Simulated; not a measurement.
# YSe: from the listed structure to its properties

An exercise on one series of results from a longer session: the logs are not shown, and one member is left open.

Program: an electronic-structure code. Level of theory: DFT r2SCAN, scalar-relativistic, plane waves, PAW. These are calculated values, not measurements.

### Starting point

The structure is cubic, space group Fm-3m (No. 225). Conventional cell: a = 5.750 Å, b = 5.750 Å, c = 5.750 Å, α = 90.00°, β = 90.00°, γ = 90.00°. Around Y (site symmetry m-3m) lie 6 Se at 2.88 Å. Se (site symmetry m-3m) has 6 Y at 2.88 Å in its first shell of neighbours.

Structure file:

```xyz
2
Lattice="0.0000 2.8750 2.8750 2.8750 0.0000 2.8750 2.8750 2.8750 0.0000" Properties=species:S:1:pos:R:3 pbc="T T T"
Y     0.0000    0.0000    0.0000
Se    2.8750    2.8750    2.8750
```

The structure comes from the Crystallography Open Database.

The first run:

(A quick probe on a coarse mesh, which set the mesh and smearing, is not shown.)

Input file input.yaml:

```yaml
crystal:
  lattice:
    - [0.0, 2.875, 2.875]
    - [2.875, 0.0, 2.875]
    - [2.875, 2.875, 0.0]
  atoms:
    - { symbol: "Y", position: [0.0, 0.0, 0.0] }
    - { symbol: Se, position: [0.5, 0.5, 0.5] }
basis:
  ecutwfc: 500
kpoints:
  mp_grid: { grid: [12, 12, 12] }
hamiltonian:
  xc: r2scan
scf:
  occupations: { method: gaussian, width: 0.1 }
output:
  forces: true
  stress: true
  eigenvalues: true
relax:
  adjacent_minimum: "off"
  f_tol: 0.005
  max_steps: 80
  cell: { stress_tol: 0.05 }
```

Started as:

```
$ dft run input.yaml --threads 1 --pin off --max-ram 2560MiB --backend cpu --events-out ev --progress --plain --runs-dir out
```

Among the steps run: Full relaxation; Electronic structure at the relaxed geometry; The cell as listed, for comparison; Volume × 0.97; Volume × 1.03; Point at V/V0 = 0.94; The cell scaled to 1.06 of its volume; Point at V/V0 = 0.91; Point at V/V0 = 1.10; Volume × 0.88.

One of the session's tables, all rows but one given; the rest of the session is left out.

It belongs to the step «Fit of the equation of state». 

| volume (Å³/atom) | energy above the lowest point (meV/atom) | pressure (GPa) |
| --- | --- | --- |
| 21.011 | 112.8 | 14.16 |
| 21.727 | 59.7 | 9.72 |
| 22.443 | 25.0 | 5.95 |
| 23.160 | 5.9 | 2.73 |
| 23.876 | 0.0 | 0.00 |
| 24.592 | ? | ? |
| 25.308 | 20.5 | -4.32 |
| 26.263 | 53.1 | -6.51 |

**Question.** Estimate the row for volume (Å³/atom) = 24.592.

Worked estimate for «energy above the lowest point (meV/atom)». A straight line through the neighbours (23.876, 0.0) and (25.308, 20.5) gives 0.0 + (20.5 − 0.0) × (24.592 − 23.876) / (25.308 − 23.876) = 10.2; a parabola fitted to 4 rows on both sides gives 5.6.

As computed: energy above the lowest point (meV/atom): 5.4; pressure (GPa): -2.33. In «energy above the lowest point (meV/atom)» the line misses by +4.8 and the parabola by +0.2.

Caveats from the session: Spin polarisation is off in the runs that give these values; a magnetic solution could lie lower.

Wall-clock times with 2 atoms in the input, where recorded: r2SCAN single point (10 runs), 3.1 to 35 s each; r2SCAN cell relaxation, 39 s. They ran on one thread of Arm Neoverse V1. This isn't a like-for-like benchmark. The hosts were shared, so the times are rough. The program was a development build.
